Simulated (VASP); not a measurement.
TiPd under changes of volume

One of the cells (16.400 Å³/atom); the others are scaled copies at fixed shape and fractional positions:

```
CELL_PARAMETERS angstrom
3.20106 0.00000 0.00000
0.00000 3.20106 0.00000
0.00000 0.00000 3.20106
ATOMIC_POSITIONS crystal
Pd 0.00000 0.00000 0.00000
Ti 0.50000 0.50000 0.50000
```

| Item | Value |
| --- | --- |
| Program | VASP 6.6.1 |
| Functional | PBE |
| Potentials or basis | VASP PAW PBE potentials, release 64 (Pd, Ti_sv) |
| Cutoff | 520 eV |
| k mesh | 8 × 8 × 8 |
| Occupations | fermi-dirac, width 0.05 eV |
| Spin | no spin polarisation |

```csv
volume (Å³/atom),energy over the lowest point (meV/atom),pressure (GPa)
15.114,25.03,10.1
15.436,8.76,6.1
15.757,0.00,2.6
16.400,?,?
16.722,11.24,-5.9
17.043,25.36,-8.2
```

What does the run at 16.400 Å³/atom give?

Energy over the lowest point 1.90 meV/atom; pressure -3.4 GPa.

Worked out: A Birch-Murnaghan fit of order 3 (a polynomial in V^(-2/3)) to the other rows has its minimum at 16.02 Å³/atom with B0 = V·E''(V) = 152 GPa and B' = 4.5. It gives 1.89 meV/atom at 16.400 Å³/atom, against the run's 1.90, and -dE/dV = -3.4 GPa, against -3.4.

Energies are extrapolated to zero smearing.

Timing: 6 timed runs behind this (PBE equation of state; inputs of 2 atoms) took 11 to 17 s of wall time each (median 12 s), on one MPI rank of Intel Xeon Platinum 8488C (Sapphire Rapids). Launch command: `mpirun -np 1 vasp_std > vasp.out`. The hosts were shared, so the times are rough.
